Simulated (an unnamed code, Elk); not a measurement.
## Os: Kohn–Sham core eigenvalues

```
CELL_PARAMETERS angstrom
2.73410 0.00000 0.00000
-1.36705 2.36780 0.00000
0.00000 0.00000 4.31970
ATOMIC_POSITIONS crystal
Os 0.33333 0.66667 0.25000
Os 0.66667 0.33333 0.75000
```

Atom numbers follow the list: Os1, Os2.

The cell comes from COD entry 9017843, which wasn't checked; take it as a given geometry.

All numbers below come from Elk 11.2.3 with local patches, DFT, PBE, all-electron APW+lo, Dirac cores, scalar-relativistic bands.

Sampling and basis: a Γ-centred 12×12×7 k mesh, Fermi–Dirac smearing of 0.0544 eV, R·Kmax = 8 on the mean sphere radius, lmax = 10, no spin polarisation; the unnamed code's LAPW agrees with Elk's plain run of this crystal in finding no gap (where the two part, Elk's levels and gaps are left out).

Levels are Kohn–Sham eigenvalues in eV below the Fermi level. Cores are solved by the Dirac equation on point nuclei, without Breit or QED terms; the bands are scalar-relativistic. These are initial-state values: measured binding energies are usually larger (except deep s levels of the heaviest atoms), while splittings and shifts carry over better.

Task: List the core levels of Os1.

Result: 1s 73766.8, 2s 12834.2, 2p1/2 12285.7, 2p3/2 10754.2, 3s 2983.1, 3p1/2 2738.1, 3p3/2 2404.1, 3d3/2 1994.71, 3d5/2 1922.38, 4s 625.86, 4p1/2 523.13, 4p3/2 444.67, 4d3/2 276.34, 4d5/2 261.81.

Task: What are the spin–orbit splittings of the core shells of Os1?

Result: 2p 1531.5 eV, 3p 334.0 eV, 3d 72.3 eV, 4p 78.5 eV, 4d 14.5 eV.

Shifts from these values (positive: deeper below the Fermi level) under changes of the run:

```csv
change,Os1 1s (eV),Os1 4d5/2 (eV)
volume scaled by 0.95,-0.03,0.00
functional LDA,-61.10,-0.42
volume scaled by 1.05,+0.02,-0.01
functional AM05,-57.06,-0.29
volume scaled by 0.94,-0.03,0.00
volume scaled by 0.98,-0.01,0.00
volume scaled by 1.01,0.00,0.00
volume scaled by 1.04,+0.02,-0.01
volume scaled by 0.96,-0.02,0.00
volume scaled by 0.99,-0.01,0.00
volume scaled by 1.02,+0.01,0.00
volume scaled by 1.06,+0.02,-0.01
```

Wall times with 2 atoms in the input: unnamed code, 1.9 min, on one thread of AMD EPYC 9R45 (Zen 5) or Arm Neoverse N1 (where recorded). Each time covers all that its run computed. Some hosts were shared, so the times are rough. The unnamed code was a development build.
